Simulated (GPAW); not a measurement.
# In2Te3 (Imm2) in GPAW: band structure with LDA

Aim: the band structure of In2Te3 with LDA.

Program: GPAW 26.7.0. These are calculated values, not measurements. Logs are shortened: lines on timing, memory, paths and dates and some standing lists are left out, and cuts for length are marked. The log counts tension as positive stress, the text compression.

### 1 Starting point

Symmetry: Imm2, No. 44, orthorhombic system. The conventional cell has a = 4.474 Å, b = 13.414 Å, c = 6.449 Å, α = 90.00°, β = 90.00°, γ = 90.00°. Around Te (site symmetry m) lie 3 In at 2.86 to 2.89 Å. Te (site symmetry mm2) has 2 In at 2.76 Å as nearest neighbours. In (site symmetry m) is surrounded by 4 Te at 2.76 to 2.89 Å.

The cell is a database's computed one.

### 2 Band structure, LDA

Input file run.py:

```python
from ase import Atoms
from ase.dft.bandgap import bandgap
from ase.io import write
from ase.units import GPa
from gpaw import GPAW, PW

atoms = Atoms(['Te', 'Te', 'Te', 'In', 'In'],
              cell=[[-2.2370915, 6.706784095, 3.2243583125],
                    [2.2370915, -6.706784095, 3.2243583125],
                    [2.2370915, 6.706784095, -3.2243583125]],
              scaled_positions=[[0.370984, 0.0234335, 0.3475505],
                                [0.9731835, 0.9731835, 0.0],
                                [0.675883, 0.0234335, 0.6524495],
                                [0.078747, 0.240054, 0.838693],
                                [0.401361, 0.240054, 0.161307]],
              pbc=True)

calc = GPAW(mode=PW(600),
            xc='LDA',
            kpts={'size': (5, 5, 5), 'gamma': True},
            occupations={'name': 'fermi-dirac', 'width': 0.05},
            nbands=37,
            convergence={'density': 1e-05, 'energy': 1e-05},
            maxiter=150,
            txt='gpaw.txt')
atoms.calc = calc
energy = atoms.get_potential_energy()
forces = atoms.get_forces()
stress = atoms.get_stress()
calc.write('gs.gpw')
write('result.traj', atoms)
print(f'Energy: {energy:.6f} eV')
print('Forces (eV/A):')
print(forces.round(4))
print('Stress (GPa):', (stress / GPa).round(3))
print('Fermi level:', round(calc.get_fermi_level(), 4), 'eV')
print(f'Gap: {bandgap(calc)[0]:.4f} eV, direct: {bandgap(calc, direct=True)[0]:.4f} eV')

path = atoms.cell.bandpath('GXLTWRX1ZGYSW,L1Y,Y1Z', npoints=80, eps=1e-4)
bs_calc = calc.fixed_density(kpts=path, symmetry='off', nbands=67,
                             convergence={'bands': 'CBM+6.0', 'eigenstates': 1e-6}, txt='bands.txt')
bs = bs_calc.band_structure()
bs.write('bs.json')
print(f'Gap on the path: {bandgap(bs_calc)[0]:.4f} eV')
```

Potentials or basis: the program's PAW data sets (release 1.2.1) made for this functional, pw.

Launch:

```console
$ OMP_NUM_THREADS=1 python run.py
```

gpaw.txt:

```text
__  _  _
 | _ |_)|_||  |
 |__||  | ||/\| - 26.7.0

Input parameters:
  mode=PW(ecut=600.0),
  convergence={'density': 1e-05, 'energy': 1e-05},
  kpts=MonkhorstPack(size=(5, 5, 5), gamma=True),
  maxiter=150,
  nbands=37,
  occupations=Occupations(name='fermi-dirac', width=0.05),
  xc=XC(name='LDA')

Diagonalizing LCAO Hamiltonian
Converting LCAO to pw mode

       Te

             Te

        InTe

               In

Atoms  # Å, Bohr magnetons
|   | symbol |         x |        y |         z |    initial magnetic moments |
|---|--------|-----------|----------|-----------|-----------------------------|
| 0 |     Te |  0.000000 | 4.661892 |  0.151116 | ( 0.0000,  0.0000,  0.0000) |
| 1 |     Te |  0.000000 | 0.000000 |  6.275785 | ( 0.0000,  0.0000,  0.0000) |
| 2 |     Te |  0.000000 | 8.751676 |  0.151116 | ( 0.0000,  0.0000,  0.0000) |
| 3 |     In |  2.237092 | 4.543082 | -1.676318 | ( 0.0000,  0.0000,  0.0000) |
| 4 |     In | -0.000000 | 2.163702 |  1.548040 | ( 0.0000,  0.0000,  0.0000) |

Unit cell  # Å
| periodic |         x |         y |         z |  lengths |     angles |
|----------|-----------|-----------|-----------|----------|------------|
|      yes | -2.237092 |  6.706784 |  3.224358 | 7.770587 | 146.536383 |
|      yes |  2.237092 | -6.706784 |  3.224358 | 7.770587 |  60.667365 |
|      yes |  2.237092 |  6.706784 | -3.224358 | 7.770587 | 130.968420 |

Number of symmetries: 4
Symmetry operations  # r_c * U_cc + t_c -> r_c
|   | kind |            matrix            |
|---|------|------------------------------|
| 0 |  σ   |  1, 1, 1,  0, 0,-1,  0,-1, 0 |
| 1 |  E   |  1, 0, 0,  0, 1, 0,  0, 0, 1 |
| 2 |  C2  |  0, 1, 0,  1, 0, 0, -1,-1,-1 |
| 3 |  σ   |  0, 0,-1,  1, 1, 1, -1, 0, 0 |

BZ-sampling:
  Number of BZ points: 125
  Number of IBZ points: 27

  Monkhorst-Pack size: [5, 5, 5]
  Monkhorst-Pack shift: [0, 0, 0]

K-points  # in reciprocal-cell coordinates
|     |                                coordinates |     weight |
|-----|--------------------------------------------|------------|
|   0 | (  0.00000000,   0.00000000,   0.00000000) | 0.00800000 |
|   1 | (  0.20000000,  -0.20000000,  -0.20000000) | 0.01600000 |
|   2 | (  0.20000000,  -0.20000000,   0.00000000) | 0.03200000 |
|   3 | (  0.20000000,  -0.20000000,   0.20000000) | 0.01600000 |
|   4 | (  0.20000000,   0.00000000,  -0.20000000) | 0.03200000 |
|   5 | (  0.20000000,   0.00000000,   0.00000000) | 0.03200000 |
|   6 | (  0.20000000,   0.20000000,  -0.20000000) | 0.01600000 |
|   7 | (  0.40000000,  -0.40000000,  -0.40000000) | 0.01600000 |
|   8 | (  0.40000000,  -0.40000000,  -0.20000000) | 0.03200000 |
|   9 | (  0.40000000,  -0.40000000,   0.00000000) | 0.03200000 |
| ... |                                            |            |
|  26 | (  0.40000000,   0.40000000,   0.40000000) | 0.06400000 |

Plane wave coefficients: 6477
Cutoff: 600.0 eV

Spin-components: 1 (collinear spins)
Bands:           37
Projectors:      27
Spin-degeneracy: 2
Datatype:        complex128

Parallelization:
  kpt:    1
  domain: 1
  band:   1

Density:
  Valence electrons: 44.0
  Components: 1
  Grid points: [45 45 45]
  Charge: 0.0  # |e|

Potential:
  Grid points: [45 45 45]

species:
  Te:
    name:    Tellurium
    Z:       52.0
    valence: 6
    core:    46
    charge:  0.0  # [|e|]
    compensation charges:
      type: gauss
      rc: 0.36  # [Å]
      lmax: 2
    cutoffs:
      filter: 2.09  # [Å]
      core: 3.17  # [Å]
    projectors
    | kind |    occ | energy [eV] | rcut [Å] |
    |------|--------|-------------|----------|
    |   5s |  2.000 |     -15.337 |    1.180 |
    |   5p |  4.000 |      -6.113 |    1.196 |
    |    s |        |      11.875 |    1.180 |
    |    p |        |      21.098 |    1.196 |
    |    d |        |       0.000 |    1.238 |

    Using partial waves for Te as LCAO basis

  In:
    name:    Indium
    Z:       49.0
    valence: 13
    core:    36
    charge:  0.0  # [|e|]
    compensation charges:
      type: gauss
      rc: 0.36  # [Å]
      lmax: 2
    cutoffs:
      filter: 2.09  # [Å]
      core: 2.48  # [Å]
    projectors
    | kind |    occ | energy [eV] | rcut [Å] |
    |------|--------|-------------|----------|
    |   5s |  2.000 |      -8.474 |    1.185 |
    |   5p |  1.000 |      -2.700 |    1.244 |
    |   4d | 10.000 |     -18.723 |    1.148 |
    |    s |        |      18.738 |    1.185 |
    |    p |        |      24.512 |    1.244 |
    |    d |        |       8.489 |    1.148 |

    Using partial waves for In as LCAO basis

Reference energy: -873581.069273  # eV

eigensolver:
  PPCG
  Converge bands: occupied
  niter=2

density mixing:
  MSR1-Mixer
  Pratt-step length: 0.05
  Maximum mixing coefficient: 0.75
  Old densities: 10
  SVD Regularization: 0.005
  Good broyden scale: 1.0
  Trust region scale: 1.0
  Backstep threshold: 4.0
  History deletion threshold: 6.0
  Fourier metric: weight=20.0, sigma=0.015

occupation numbers:
  Fermi-Dirac:
    width: 0.0500  # eV

poisson solver:
  ecut: 4800.0  # eV

xc functional:
  name: None

convergence criteria:
- Maximum integral of absolute [dens]ity change: 1e-05 electrons / valence electron
- Maximum [total energy] change in last 3 cyles: 1e-05 eV / valence electron
- Maximum integral of absolute [eigenst]ate change: 4e-08 eV^2 / valence electron
maximum number of iterations: 150

SCF iterations
|iter     | |      energy | eigst |  dens |
|---------|-|-------------|-------|-------|
|iter:   1| |  -19.889439 | +0.11 |       |
|iter:   2| |  -19.868192 | -1.80 | -1.25 |
|iter:   3| |  -19.564107 | -2.09 | -1.28 |
|iter:   4| |  -19.537046 | -3.28 | -1.74 |
|iter:   5| |  -19.536614 | -4.38 | -2.37 |
|iter:   6| |  -19.536562 | -4.96 | -2.85 |
|iter:   7| |  -19.536538c| -5.95 | -3.25 |
|iter:   8| |  -19.536538c| -6.92 | -3.73 |
|iter:   9| |  -19.536538c| -7.90c| -4.36 |
|iter:  10| |  -19.536538c| -8.08c| -4.99 |
|iter:  11| |  -19.536538c| -8.66c| -5.55c|

Converged in 11 steps
Energy contributions relative to reference atoms: (reference = -873581.069273)

Energy contributions:
  Kinetic:          34.042337
  Coulomb:         -34.803643
  Zero:              0.652490
  External:          0.000000
  Xc:              -19.426337
  Entropy:          -0.002773
  Spinorbit:         0.000000
  ----------------------------
  Free energy:     -19.537925
  Extrapolated:    -19.536538

dipole moment: (-25.114154, 17.722851, 2.530238)  # |e|*Ang

Fermi level: 3.599
Eigenvalues  # (at kpt = [0.000, 0.000, 0.000])
| band index |      eig [eV] | occ [0-2] |
|------------|---------------|-----------|
|          0 |       -11.270 |     2.000 |
|        ... |               |           |
|         15 |        -0.191 |     2.000 |
|         16 |         0.268 |     2.000 |
|         17 |         1.269 |     2.000 |
|         18 |         1.803 |     2.000 |
|         19 |         2.783 |     2.000 |
|         20 |         2.788 |     2.000 |
[... 8 lines left out ...]
|         29 |         8.434 |     0.000 |
|         30 |         9.314 |     0.000 |
|        ... |               |           |
|         36 |        11.621 |     0.000 |

No gap
No difference between direct/indirect transitions

Forces  # eV/Ang
|       x |        y |        z |
|---------|----------|----------|
| 0.00000 | -0.16555 | -0.12327 |  # Te   0
| 0.00000 |  0.00000 |  0.27336 |  # Te   1
| 0.00000 |  0.16555 | -0.12327 |  # Te   2
| 0.00000 |  0.04199 | -0.01346 |  # In   3
| 0.00000 | -0.04199 | -0.01346 |  # In   4

Stress tensor  # eV/Ang^3
|         x |         y |         z |
|-----------|-----------|-----------|
|  0.018621 | -0.000000 |  0.000000 |
| -0.000000 |  0.020738 | -0.000000 |
|  0.000000 | -0.000000 |  0.020687 |

# Writing to gs.gpw (mode='')
```

It took 27 min on 1 thread of Intel Xeon at 2.50GHz (Skylake/Cascade Lake), shared host; peak memory 1.1 GiB.

Results:

* Free energy: -19.5379 eV
* Pressure: -3.2 GPa
* Largest force: 0.273 eV/Å
* Band gap along the path: none (metal or under the smearing width)

Forces on the atoms (eV/Å):
```
Te   0.000 -0.166 -0.123
Te   0.000  0.000  0.273
Te   0.000  0.166 -0.123
In   0.000  0.042 -0.013
In   0.000 -0.042 -0.013
```

Stress tensor (GPa, compression positive):
```
-2.98  0.00  0.00
 0.00 -3.32  0.00
 0.00  0.00 -3.31
```

Levels at the corners of the path, in eV from the Fermi level:
| point | band 19 | band 20 | band 21 | band 22 | band 23 | band 24 | band 25 | band 26 |
| --- | --- | --- | --- | --- | --- | --- | --- | --- |
| Γ | -1.80 | -0.82 | -0.81 | -0.13 | -0.12 | 1.52 | 2.64 | 3.32 |
| X | -2.60 | -2.32 | -1.61 | -1.57 | 0.72 | 1.14 | 1.83 | 2.03 |
| L | -2.71 | -1.87 | -1.47 | -1.15 | 0.74 | 1.64 | 2.86 | 3.16 |
| T | -2.73 | -1.74 | -1.41 | -0.91 | 0.42 | 1.75 | 2.98 | 3.48 |
| W | -2.42 | -2.26 | -1.53 | -0.94 | 0.97 | 1.49 | 3.16 | 3.29 |
| R | -2.43 | -2.28 | -1.84 | -1.65 | 0.70 | 1.48 | 1.74 | 2.69 |
| X1 | -2.60 | -2.32 | -1.61 | -1.57 | 0.72 | 1.14 | 1.83 | 2.03 |
| Z | -2.07 | -1.84 | -1.47 | -0.06 | 0.66 | 1.05 | 1.40 | 3.24 |
| Γ | -1.80 | -0.82 | -0.81 | -0.13 | -0.12 | 1.52 | 2.64 | 3.32 |
| Y | -1.76 | -1.55 | -1.49 | -0.31 | 0.25 | 0.76 | 1.88 | 3.42 |
| S | -1.92 | -1.86 | -1.57 | -0.39 | 0.29 | 1.31 | 2.45 | 3.23 |
| W | -2.42 | -2.26 | -1.53 | -0.94 | 0.97 | 1.49 | 3.16 | 3.29 |
| L1 | -2.71 | -1.87 | -1.47 | -1.15 | 0.74 | 1.64 | 2.86 | 3.16 |
| Y | -1.76 | -1.55 | -1.49 | -0.31 | 0.25 | 0.76 | 1.88 | 3.42 |
| Y1 | -1.76 | -1.55 | -1.49 | -0.31 | 0.25 | 0.76 | 1.88 | 3.42 |
| Z | -2.07 | -1.84 | -1.47 | -0.06 | 0.66 | 1.05 | 1.40 | 3.24 |

Caveat: spin-orbit coupling is left out, which moves the levels of the heavy elements; the program warned that so skewed a cell can give wrong results.
